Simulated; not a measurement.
Method: DFT PBE, scalar-relativistic, plane waves, PAW. All cells share a 420 eV cutoff and Γ-centred k meshes spaced at most about 0.3 Å⁻¹ (about 0.25 or finer for metals, 2π included). No spin polarisation.

Each guess is relaxed in cell and atoms at zero pressure, on a coarse mesh first where it starts far from rest and then on a converged one. The steps can't lower the symmetry of the start, but it can rise. Energies are static (0 K, no zero-point motion).

This guess for SnO₂ isn't its lowest structure:

```yaml
crystal:
  lattice:
    - [3.28727, 0.00000, 0.00000]
    - [0.00000, 3.28727, 0.00000]
    - [0.00000, 0.00000, 4.35561]
  atoms:
    - { symbol: Sn, position: [0.00000, 0.00000, 0.50000] }
    - { symbol: O, position: [0.50000, 0.00000, 0.00000] }
    - { symbol: O, position: [0.00000, 0.50000, 0.00000] }
```

Q: What does it relax into?

A: P4/mmm at 15.7 Å³/atom → P4/mmm at 12.1 Å³/atom. Conventional cell: a = 3.562 Å, c = 2.854 Å. Sn is surrounded by 8 O at 2.28 Å; around O lie 4 Sn at 2.28 Å, 4 O at 2.52 Å and 2 O at 2.85 Å.

```cif
data_structure
_symmetry_space_group_name_H-M 'P4/mmm'
_symmetry_Int_Tables_number 123
_cell_length_a 3.5623
_cell_length_b 3.5623
_cell_length_c 2.8540
_cell_angle_alpha 90.000
_cell_angle_beta 90.000
_cell_angle_gamma 90.000
_cell_volume 36.22
loop_
_atom_site_label
_atom_site_type_symbol
_atom_site_symmetry_multiplicity
_atom_site_Wyckoff_symbol
_atom_site_fract_x
_atom_site_fract_y
_atom_site_fract_z
_atom_site_occupancy
Sn1 Sn 1 b 0.00000 0.00000 0.50000 1
O1 O 2 f 0.50000 0.00000 0.00000 1
```

Q: Compare it with the lowest SnO₂ structure at this level.

A: It lies 0.93 eV/atom above the lowest of the 16 forms computed, a structure that the Crystallography Open Database (COD) lists, of the rutile type. Space group P4_2/mnm (No. 136), tetragonal, a = 4.827 Å, c = 3.238 Å. Sn is surrounded by 6 O at 2.09 Å; O is surrounded by 3 Sn at 2.09 Å. That form has 12.6 Å³/atom and a gap of 0.68 eV on its mesh; the guess's end has none. Counting O atoms around Sn (those within 1.25 times the shortest such distance or 1.15 times the sum of covalent radii, 1.27 where that leaves under three), the guess's end has Sn 8 and the lowest form has Sn 6.

Kohn–Sham gaps at this level usually fall short of measured ones. The zero gap of P4/mmm may come from the functional, which often closes small gaps. Some candidate types were left out of the draw beforehand, so a known form may be missing.

The relaxation shortens the cell along c and widens it in the plane, giving a denser structure than rutile but a far less favourable one. Higher coordination therefore brings no energetic gain here: the Sn–O contacts lengthen from 2.09 Å in rutile to 2.28 Å, as expected when each bond takes a smaller share of the cation's valence.

The linkage probably accounts for much of the penalty. The eight O atoms form a nearly cubic prism, as in fluorite, but these prisms share whole faces along c, leaving Sn(IV) ions only 2.854 Å apart with little anion screening between them. Oxygen also sits in a flat rectangle of four Sn instead of fluorite's tetrahedron, and the O–O contacts of 2.52 Å suggest strong closed-shell repulsion rather than peroxide bonding.

In rutile the gap separates mainly O 2p states from a dispersive Sn 5s band; the close contacts here plausibly broaden both. The smaller volume would favour this form under compression, but doesn't show that it could outcompete other dense polymorphs.
